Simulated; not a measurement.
**Ge2Mo: the effect of functional**

The system is Ge2Mo.

```
Mo Ge
1.0
    -1.67109    1.67109    4.12030
     1.67109   -1.67109    4.12030
     1.67109    1.67109   -4.12030
Mo Ge
1 2
Direct
  0.00000 0.00000 0.00000
  0.33833 0.33833 0.00000
  0.66167 0.66167 0.00000
```

The cell comes from a database or a generator and needn't be the stable form of this composition.

The cell isn't the ideal one: volume scaled by 1.02.

Alike in all runs:

| Property | Result |
| --- | --- |
| Program | unnamed code |
| Task | single point |
| Potentials or basis | built-in PAW |
| k mesh | 11 × 11 × 11 |
| Occupations | fermi-dirac, width 0.05 eV |
| Spin | no spin polarisation |

**Question.** One run gave: pressure -8.9 GPa. Which functional did it use?
A. LDA
B. r2SCAN
C. PBEsol

**Answer.** A.

```tsv
functional	cutoff	pressure (GPa)
LDA	420 eV (not typed: the program's choice for these potentials)	-8.9
PBEsol	420 eV (not typed: the program's choice for these potentials)	-5.6
r2SCAN	500 eV (not typed: the program's choice for these potentials)	-3.4
```

Caveats: the PAW data sets come from PBE, with cores solved anew for the run's functional, which leaves a small shift of forces and pressure.

Wall times with 3 atoms in the input: LDA single point, 5.2 s; PBEsol single point, 6.1 s; r2SCAN single point, 20 s. They ran on one thread of Intel Xeon at 2.3 GHz. The times give a sense of scale, and aren't a controlled comparison. The hosts were shared with other jobs. The program was a development build.
